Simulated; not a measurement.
**LaSb: band structure with LDA**

Crystal: LaSb.

```
CELL_PARAMETERS angstrom
0.00000 3.24500 3.24500
3.24500 0.00000 3.24500
3.24500 3.24500 0.00000
ATOMIC_POSITIONS crystal
La 0.00000 0.00000 0.00000
Sb 0.50000 0.50000 0.50000
```

* Program: an electronic-structure code
* Task: band structure
* Functional: LDA
* Potentials or basis: all-electron LAPW, scalar-relativistic
* Cutoff: 162 eV (chosen from the basis error)
* Basis error allowed: 0.001 eV/atom
* k mesh: 7 × 7 × 7
* Occupations: fermi-dirac, width 0.05 eV
* Spin: no spin polarisation

```yaml
Pressure: -2.3 GPa
Band_gap_along_the_path: none (metal or under the smearing width)
```

Levels at the corners of the path, in eV from the Fermi level:
| point | band 23 | band 24 | band 25 | band 26 | band 27 | band 28 | band 29 | band 30 |
| --- | --- | --- | --- | --- | --- | --- | --- | --- |
| Γ | -8.94 | 0.26 | 0.26 | 0.26 | 1.33 | 1.33 | 1.33 | 1.92 |
| X | -8.38 | -1.39 | -0.20 | -0.20 | -0.19 | 2.08 | 2.11 | 2.16 |
| W | -8.08 | -1.68 | -1.29 | -1.29 | 1.72 | 1.72 | 2.13 | 2.13 |
| K | -8.11 | -1.77 | -1.38 | -0.92 | 1.07 | 2.04 | 2.05 | 2.14 |
| Γ | -8.94 | 0.26 | 0.26 | 0.26 | 1.33 | 1.33 | 1.33 | 1.92 |
| L | -7.63 | -3.16 | -1.56 | -1.56 | 1.82 | 2.02 | 2.02 | 2.20 |
| U | -8.11 | -1.77 | -1.38 | -0.92 | 1.07 | 2.04 | 2.05 | 2.14 |
| W | -8.08 | -1.68 | -1.29 | -1.29 | 1.72 | 1.72 | 2.13 | 2.13 |

It took 12 s on 2 threads of Intel(R) Xeon(R) Platinum 8259CL CPU @ 2.50GHz (Skylake/Cascade Lake), with other jobs on the host, peak memory 0.33 GiB.

Caveat: spin-orbit coupling is left out, which moves the levels of the heavy elements.
